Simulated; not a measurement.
# CaMg2Bi2: structure and electronic properties, part 2 of 2

The task, for CaMg2Bi2: relax cell and atoms and compute bands, density of states and charges.

DFT PBE, scalar-relativistic, plane waves, PAW.

### 4 Electronic structure at the relaxed geometry

File input.yaml:

```yaml
crystal:
  lattice:
    - [4.7898850996, 0.0, 0.0]
    - [-2.3949425498, 4.1481621774, 0.0]
    - [0.0, 0.0, 7.7307403589]
  atoms:
    - { symbol: Ca, position: [0.0, 0.0, 0.0] }
    - { symbol: Mg, position: [0.3333333333, 0.6666666667, 0.6279667116] }
    - { symbol: Mg, position: [0.6666666667, 0.3333333333, 0.3720332884] }
    - { symbol: Bi, position: [0.3333333333, 0.6666666667, 0.2394971184] }
    - { symbol: Bi, position: [0.6666666667, 0.3333333333, 0.7605028816] }
basis:
  ecutwfc: 420
kpoints:
  mp_grid: { grid: [9, 9, 6] }
  band_path:
    path:
      - [[0.0, 0.0, 0.0], [0.5, 0.0, 0.0], [0.33333333, 0.33333333, 0.0], [0.0, 0.0, 0.0], [0.0, 0.0, 0.5], [0.5, 0.0, 0.5], [0.33333333, 0.33333333, 0.5], [0.0, 0.0, 0.5]]
      - [[0.5, 0.0, 0.5], [0.5, 0.0, 0.0]]
      - [[0.33333333, 0.33333333, 0.5], [0.33333333, 0.33333333, 0.0]]
    npoints: 14
hamiltonian:
  xc: pbe
scf:
  occupations: { method: gaussian, width: 0.02 }
  n_extra_bands: 12
output:
  forces: true
  stress: true
  eigenvalues: true
  populations: true
  dos: { projected: true, de: 0.02, nscf_kmesh: { grid: [14, 14, 9] } }
  bader: true
  write_density: true
  write_potential: true
  elf: true
  volumetric_format: npy
```

Run with:

```sh
$ dft run input.yaml --threads 1 --pin off --max-ram 2560MiB --backend cpu --events-out ev --progress --plain --runs-dir out
```

What it wrote:

```text
Warning: RAYON_NUM_THREADS=1 ignored (pool sized by the plan → 1); use --threads N
scf.n_extra_bands = 12 over 30 filled bands (N_el = 60.0): the run solves 42 bands
Engine: dft, aarch64-unknown-linux-gnu
Pseudopotentials: kind: paw
Pseudopotential: Ca, paw, valence charge 10, recommended cutoff 420 eV (normal), Ca.paw
Pseudopotential: Mg, paw, valence charge 10, recommended cutoff 420 eV (normal), Mg.paw
Pseudopotential: Bi, paw, valence charge 15, recommended cutoff 420 eV (normal), Bi.paw
Functional definition: PBE
  parameter kappa = 0.804
  parameter beta = 0.06672455060314922
  exchange = pbe_x(kappa = kappa, mu = beta*pi^2/3)
  correlation = pbe_c(beta = beta)
Crystal: 5 atoms, lattice volume = 153.604 Å³
Basis set: ecut = 420 eV, 2977 PW (Γ), exchange–correlation on 72×72×108 points (8 copies of the dense FFT grid, shifted against one another)
Bands: 42, of which v1, the nominal top of the filled ones, is band 30 counted from 1 (29 counted from 0)
Symmetry: 12 space group operations
Space group: P-3m1 (ITA 164), of the structure as read, at distance tolerance 5.4e-5 Å
k-points: 62 of 486
Non-local potential: Ca, projectors of the file, l = 0: 3, l = 1: 2, l = 2: 2
Non-local potential: Mg, projectors of the file, l = 0: 3, l = 1: 2, l = 2: 1
Non-local potential: Bi, projectors of the file, l = 0: 2, l = 1: 2, l = 2: 2, l = 3: 2
PAW form: soft (Blöchl's): semilocal exchange-correlation on the pseudo side does not see the compensation charge
PAW one-centre angular grid: Ca, 110 points (default); XC on 64 Gauss nodes
PAW one-centre angular grid: Mg, 110 points (default); XC on 64 Gauss nodes
PAW one-centre angular grid: Bi, 590 points (default); XC on 64 Gauss nodes
Initial density: superposition of atomic densities (neutral atoms: chi_scale 0, normalization atom), corrected by the library's trained network
Initial wavefunctions: pseudopotential atomic-orbital guess
Functional: x = pbe(κ = 0.804, μ = 0.2195149727645171), c = pbe(β = 0.06672455060314922)
SCF iter   1: F=—  HF=-30460.347055 eV  |F-HF|=—  |Δ(HF+E_count)|=         —  Δρ=1.96e-3  dr2=1.37e-2  ethr=1.77e-3  ⟨swp⟩=8.8  Hψ=14231  notcnv=0  defer=36
preconditioner: auto → Resta (q_TF=auto, 2.333 Å⁻¹)  ε∞=3.3  [insulator: Δε(μ)=0.422 eV  Ē_g=7.854 eV  σ=0.020 eV  W_gap=1.00  n_scr=34 (ndim 8)  ℏωp=12.0 eV  f_vac=0.025  D(μ)=0.00/eV (n_scr^D=0)  ε∞_Penn≈3.3]
SCF iter   2: F=—  HF=-30460.347156 eV  |F-HF|=—  |Δ(HF+E_count)|=   1.01e-4  Δρ=1.26e-3  dr2=5.27e-3  ethr=2.29e-5  ⟨swp⟩=2.5  Hψ=4294  notcnv=0  defer=289
SCF iter   3: F=—  HF=-30460.346469 eV  |F-HF|=—  |Δ(HF+E_count)|=   6.87e-4  Δρ=5.14e-4  dr2=8.69e-4  ethr=8.78e-6  ⟨swp⟩=2.0  Hψ=3132  notcnv=0  defer=289
SCF iter   4: F=—  HF=-30460.346500 eV  |F-HF|=—  |Δ(HF+E_count)|=   3.10e-5  Δρ=1.56e-4  dr2=7.82e-5  ethr=1.45e-6  ⟨swp⟩=2.0  Hψ=2728  notcnv=0  defer=289
SCF iter   5: F=—  HF=-30460.346494 eV  |F-HF|=—  |Δ(HF+E_count)|=   5.95e-6  Δρ=4.16e-5  dr2=7.96e-6  ethr=1.30e-7  ⟨swp⟩=2.0  Hψ=3626  notcnv=0  defer=289
SCF iter   6: F=—  HF=-30460.346496 eV  |F-HF|=—  |Δ(HF+E_count)|=   1.89e-6  Δρ=1.01e-5  dr2=3.79e-7  ethr=1.33e-8  ⟨swp⟩=2.7  Hψ=3340  notcnv=0  defer=289
SCF iter   7: F=-30460.346496 eV  HF=-30460.346496 eV  |F-HF|=3.15e-8  |Δ(HF+E_count)|=   1.28e-7  Δρ=3.42e-6  dr2=3.41e-8  ethr=1.67e-10  ⟨swp⟩=15.4  Hψ=22018  notcnv=0
SCF 1 converged in 7 iterations: F = -30460.346496 eV  dr2 = 3.41e-8
NSCF: frozen V_eff on 129 k-points
NSCF: frozen V_eff on 184 k-points
SCF converged after 7 iterations
Free energy (F): -30460.346496 eV
Harris-Foulkes:  -30460.346496 eV  (|F-HF|=3.15e-8)
Internal energy: -30460.346496 eV  (E = F + TS)
E sigma→0 (E₀):  -30460.346496 eV
Fermi energy:    7.584113 eV
--- Per-component energies (eV) ---
  E_band       = -1108.351241
  E_kinetic    = 1036.188139
  E_local      = -7463.378076  (includes V_loc(G=0)·N_el)
  E_nonlocal   = 1369.030571
  E_hartree    = 2588.867714
  E_xc         = -495.989690
  E_vxc        = -532.812290  (∫ρ·V_xc dr)
  E_paw        = -22771.564122  (= ΣΔE_a)
  E_vpaw       = -695.122289  (= ΣTr[D̂ρ^β])
  E_aug_tail   = -0.000891  (compensation charges beyond the density's cutoff)
  E_ewald      = -4723.500141
  E_smearing   = -0.000000  (= −TS)
  E_closure    = 0.000000  (closes the sum)
  Σ components = -30460.346496   (vs F -30460.346496, Δ=0.00e0)
--- Forces (eV/Å), atoms counted from 1 ---
  atom   1  Ca    -0.00000000     0.00000000     0.00000000
  atom   2  Mg     0.00000000    -0.00000000    -0.00236288
  atom   3  Mg     0.00000000     0.00000000     0.00236288
  atom   4  Bi     0.00000000    -0.00000000     0.00004697
  atom   5  Bi     0.00000000     0.00000000    -0.00004697
  max |Σ_I F_I| component: 5.55e-17 eV/Å
--- Stress (GPa, compression-positive) ---
        0.003565       0.000000       0.000000
        0.000000       0.003565       0.000000
        0.000000       0.000000      -0.007744
  P = ⅓ Tr σ = -0.0002 GPa (-0.002 kbar)
--- Band table (eV; the first three rows and the last of 62) ---
  k-point 0: bands = ["-69.0093", "-69.0088", "-35.7657", "-35.7657", "-35.7624", "-35.7624", "-35.7623", "-35.7591", "-34.3412", "-15.3564", "-15.3564", "-15.3553", "-14.6190", "-14.6190", "-14.6032", "-14.5996", "-14.5959", "-14.5959", "-14.5852", "-14.5852", "-14.5809", "-14.5809", "-3.6183", "-2.9575", "3.1468", "6.1931", "6.1931", "7.2740", "7.2740", "7.3636", "7.8046", "8.2136", "9.5046", "9.6827", "9.6827", "10.2167", "10.2167", "10.9833", "10.9833", "12.2894", "13.0080", "13.3231"]
  k-point 1: bands = ["-69.0093", "-69.0088", "-35.7657", "-35.7657", "-35.7624", "-35.7624", "-35.7623", "-35.7591", "-34.3412", "-15.3564", "-15.3564", "-15.3553", "-14.6186", "-14.6186", "-14.6032", "-14.5996", "-14.5963", "-14.5963", "-14.5852", "-14.5852", "-14.5810", "-14.5810", "-3.5809", "-3.0107", "3.3027", "6.2405", "6.2405", "6.5113", "7.1747", "7.1747", "8.1924", "8.5635", "9.6603", "9.6603", "9.7039", "10.3198", "10.3198", "11.1418", "11.1418", "11.8263", "12.8558", "12.8558"]
  k-point 2: bands = ["-69.0093", "-69.0088", "-35.7657", "-35.7657", "-35.7624", "-35.7624", "-35.7623", "-35.7591", "-34.3412", "-15.3564", "-15.3564", "-15.3553", "-14.6177", "-14.6177", "-14.6030", "-14.5998", "-14.5970", "-14.5970", "-14.5852", "-14.5852", "-14.5812", "-14.5812", "-3.4748", "-3.1476", "3.7284", "5.5439", "6.3712", "6.3712", "6.9501", "6.9501", "8.2812", "8.9145", "9.5912", "9.5912", "10.3711", "10.6713", "10.6713", "11.3808", "11.3808", "11.4760", "12.2703", "12.2703"]
  k-point 61: bands = ["-69.0091", "-69.0091", "-35.7662", "-35.7652", "-35.7652", "-35.7620", "-35.7596", "-35.7596", "-34.3406", "-15.3649", "-15.3576", "-15.3576", "-14.6163", "-14.6096", "-14.6096", "-14.5993", "-14.5993", "-14.5978", "-14.5833", "-14.5813", "-14.5795", "-14.5795", "-2.8625", "-2.8625", "3.5693", "3.5693", "4.5892", "4.6525", "6.1550", "6.1550", "9.0149", "9.0149", "10.1188", "10.3882", "10.8123", "10.8123", "11.1184", "11.1184", "12.0750", "12.5473", "12.9326", "12.9326"]
--- Löwdin populations: 5 sites ---
  site symbol       q [e]
     0     Ca      8.4449
     1     Mg      8.7304
     2     Mg      8.7304
     3     Bi     16.7285
     4     Bi     16.7285
  spilling = 0.010622 (of n_electrons = 60.000000)
--- Bader charges: 5 sites ---
  site symbol  charge [e]  shift [e]
     0     Ca      1.3626     0.0000
     1     Mg      1.4237     0.0001
     2     Mg      1.4237     0.0001
     3     Bi     -2.1049     0.0001
     4     Bi     -2.1049     0.0001
  estimated error of the sums over rays = 3.5e-4 e
```

It took 2 min on 1 thread of Arm Neoverse V1, shared host; peak memory 0.87 GiB.

By site:

```csv
atom,Löwdin electrons,Bader charge (e),Bader volume (Å³)
Ca1,8.44,+1.36,16.6
Mg2,8.73,+1.42,9.5
Mg3,8.73,+1.42,9.5
Bi4,16.73,-2.10,59.0
Bi5,16.73,-2.10,59.0
```

The Löwdin counts miss 0.64 of the 60 electrons, which the atomic orbitals do not span, so they are no charges.

From bands.tsv, the levels nearest the gap at the path's corners, in eV from the valence-band top:

| point | band 27 | band 28 | band 29 | band 30 | band 31 | band 32 | band 33 | band 34 |
| --- | --- | --- | --- | --- | --- | --- | --- | --- |
| Γ | -1.17 | -0.09 | -0.09 | 0.00 | 0.44 | 0.85 | 2.14 | 2.32 |
| M | -2.57 | -1.84 | -1.74 | -1.10 | 0.72 | 2.10 | 2.24 | 3.27 |
| K | -3.30 | -2.08 | -2.08 | -1.89 | 1.55 | 2.67 | 2.67 | 3.04 |
| Γ | -1.17 | -0.09 | -0.09 | 0.00 | 0.44 | 0.85 | 2.14 | 2.32 |
| A | -0.87 | -0.87 | -0.58 | -0.58 | 0.96 | 1.61 | 2.19 | 2.19 |
| L | -1.78 | -1.70 | -1.15 | -1.09 | 1.22 | 1.24 | 1.51 | 2.08 |
| H | -2.77 | -2.71 | -1.21 | -1.21 | 1.65 | 1.65 | 2.76 | 3.02 |
| A | -0.87 | -0.87 | -0.58 | -0.58 | 0.96 | 1.61 | 2.19 | 2.19 |
| L | -1.78 | -1.70 | -1.15 | -1.09 | 1.22 | 1.24 | 1.51 | 2.08 |
| M | -2.57 | -1.84 | -1.74 | -1.10 | 0.72 | 2.10 | 2.24 | 3.27 |
| H | -2.77 | -2.71 | -1.21 | -1.21 | 1.65 | 1.65 | 2.76 | 3.02 |
| K | -3.30 | -2.08 | -2.08 | -1.89 | 1.55 | 2.67 | 2.67 | 3.04 |

Highest filled and lowest empty level along the path:

```
distance (1/Å)  highest filled (eV)  lowest empty (eV)
          0.00                 0.00               0.44
          0.22                -0.25               1.39
          0.43                -0.80               1.14
          0.65                -1.07               0.77
          0.82                -1.15               0.84
          0.94                -1.44               1.56
          1.07                -1.76               1.69
          1.19                -1.89               1.55
          1.44                -1.35               1.97
          1.69                -0.57               1.71
          1.94                -0.06               1.05
          2.13                -0.11               0.67
          2.24                -0.25               0.86
          2.36                -0.45               0.93
          2.48                -0.58               0.96
          2.69                -0.75               1.55
          2.91                -0.98               1.27
          3.12                -1.13               1.12
          3.30                -1.08               1.26
          3.42                -1.07               1.40
          3.55                -1.12               1.56
          3.67                -1.21               1.65
          3.92                -1.18               1.66
          4.17                -1.27               1.96
          4.42                -0.66               1.37
          4.57                -1.09               1.13
          4.69                -1.14               0.92
          4.81                -1.12               0.80
          4.92                -1.10               0.72
          5.01                -1.25               1.71
          5.13                -1.56               2.06
          5.24                -1.92               1.72
          5.36                -1.89               1.55
```

Counts of states by energy window (eV from the valence-band top), total and by projection:

| from | to | total | Mg 3s | Bi 6p |
| --- | --- | --- | --- | --- |
| -4 | -3 | 3.25 | 0.85 | 2.11 |
| -3 | -2 | 2.49 | 0.16 | 2.03 |
| -2 | -1 | 4.78 | 0.10 | 4.24 |
| -1 | 0 | 1.23 | 0.01 | 1.12 |
| 0 | 1 | 0.13 | 0.03 | 0.01 |
| 1 | 2 | 3.45 | 0.73 | 0.34 |
| 2 | 3 | 5.37 | 0.74 | 0.41 |
| 3 | 4 | 5.72 | 0.24 | 0.24 |

The solved bands begin to run out at 4.7 eV, so nothing above is shown.

A further 48 or so states lie below the table's range.

Density in a lattice plane of the grid's cell (edges 4.79 and 7.73 Å, at 0.333 of the third edge), which holds Mg and Bi.

Ten even steps from '0' (0.03 e/Å³) to '9' (21.05 e/Å³):
```
00000000000000
00000000000000
00000000011000
00000000232100
00000000233100
00000000122100
00000000000000
00000000000000
00000000000000
00000000000000
00000000000000
00000000286000
00000000297100
00000000011000
00000000000000
00000000000000
00000000000000
00000000000000
00000000000000
00000000000000
```
Columns run along the first of these edges and rows up along the second, over one cell in 14 and 20 even steps from the bottom left corner. Atoms in the plane (fractional): Mg at (0.67, 0.37), Bi at (0.67, 0.76).

ELF in the same plane.

Ten even steps from ' ' (0.02) to '@' (0.60):
```
..        ::**%%@@@@@@@@##==
==..    ::**@@@@%%####%%@@%%
%%==..::++@@@@##**++++####@@
@@**----##@@%%##--  ..==##%%
@@##====%%@@##**::::..--**%%
@@**--==%%@@%%**==::::++##%%
%%++::--**@@@@##********##@@
##--..::==##@@@@%%%%%%%%@@%%
==::..::--++##@@@@@@@@@@%%##
----::::--==++==::....--====
============::  ::====..  --
####****##**::  **==++++  --
%%%%##%%%%%%--..**==++++  ++
@@%%%%%%@@@@**  --++++....%%
@@@@%%%%@@@@%%--      ..++@@
@@@@@@@@@@@@%%++::....--**%%
%%@@@@@@@@%%**--::....::==**
==++++++++==--....    ..::--
............................
            ..--++++++==--..
```
Columns run along the first of these edges and rows up along the second, over one cell in 14 and 20 even steps from the bottom left corner. Atoms in the plane (fractional): Mg at (0.67, 0.37), Bi at (0.67, 0.76).

Both are smooth fields of the valence electrons: close to the nuclei they are not physical.

Outside the cores ELF peaks at 0.67 on the Mg–Bi line, 1.4 Å from Mg; 0.60 beside Bi, off the lines to its neighbours, 1.5 Å from Bi.

### 5 Outcome

What follows sums up all 2 parts. Changes of volume or cell count from the first structure of part 1.

| quantity | value |
| --- | --- |
| relaxed cell | a = 4.790 Å, b = 4.790 Å, c = 7.731 Å, α = 90.00°, β = 90.00°, γ = 120.00° |
| space group (0.01 Å) | P-3m1 (No. 164) |
| volume | 30.72 Å³/atom |
| formation energy (elements from runs with the same settings, not shown) | -0.56 eV/atom |
| gap | 0.44 eV, direct on the path |
| Bader charges | Ca +1.36, Mg +1.42, Bi -2.10 e |

In words: Relaxation raised the volume by 3.9 %. PBE usually gives cells somewhat too large. Measured lattice constant a of CaMg2Bi2: 4.7326 Å (300 K; powder; “Thermoelectric transport properties of CaMg2Bi2, EuMg2Bi2, and YbMg2Bi2”, 2012, arxiv:1201.2561). This calculation gives 4.790 Å (+1.2 %). A measured lattice constant c of CaMg2Bi2 is 7.678 Å (300 K; powder; “Thermoelectric transport properties of CaMg2Bi2, EuMg2Bi2, and YbMg2Bi2”, 2012, arxiv:1201.2561); the calculated 7.731 Å misses it by +0.7 %. That is the cell relaxed with PBE, without thermal expansion or zero-point motion. The gap is 0.44 eV, with the valence top at Γ and the conduction bottom at Γ on the path. Of the projected weight, the top eV of the valence band is Bi 6p (99 %). By Bader's charges (2.1 e at most) the bonding is polar. Spin-orbit coupling is left out, which matters for the bands of Bi.

These are semilocal Kohn-Sham gaps, which aren't the measured quantity. Such gaps usually fall short of the measured ones; spin-orbit coupling, left out here, narrows gaps with Bi, so the two errors partly cancel.
